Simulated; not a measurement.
**Compressing GaAg₃: a fit and a missing row**

GaAg₃, Pm-3m, a = 4.123 Å. The structure is a Materials Project entry; whether it is the stable form wasn't checked. The program: PBE, PAW, 420 eV, Γ-centred 10×10×10 mesh on 4 atoms, Gaussian smearing 0.10 eV; no spin polarisation. Symmetry fixes shape and atoms, so the cell is only scaled; pressure is positive in compression.

| V (Å³/atom) | P (GPa) |
| --- | --- |
| 15.418 | ? |
| 15.944 | 10.65 |
| 16.469 | 6.34 |
| 16.995 | 2.84 |
| 17.521 | -0.01 |
| 18.046 | -2.33 |
| 18.572 | -4.21 |
| 19.273 | -6.13 |

**Question.** Take V0 = 17.521 Å³/atom, count pressures from its P0 = -0.01 GPa, fit the third-order Birch–Murnaghan form to the other rows, and predict the missing pressure.

**Answer.** With the Eulerian strain f = ½[(V0/V)^(2/3) − 1] and y = (P − P0)/[3f(1 + 2f)^(5/2)], the form is the line y = B0 + 1.5 B0 (B0′ − 4) f. Rows (f, y): 0.03245, 93.6; 0.02107, 90.6; 0.01026, 88.0; -0.00975, 83.3; -0.01905, 81.0; -0.03078, 77.7. Means f = 0.0007000, y = 85.700; Σ(Δf)² = 0.003005, ΣΔfΔy = 0.7424; the slope is their ratio. y = 85.53 + 247.1 f GPa, so B0 = 85.5 GPa and B0′ = 4 + 2 × (247.1)/(3 × 85.53) = 5.93. At V = 15.418, f = 0.04449, y = 96.52 and P = 15.93 GPa. The run gave 15.88 GPa, so the fit is 0.05 GPa too high, a small miss on the scale of the series.

Cost: 8 runs of about 3.2 core-minutes in all, on Intel Xeon Processor @ 2.50GHz (Skylake/Cascade Lake) (shared hosts).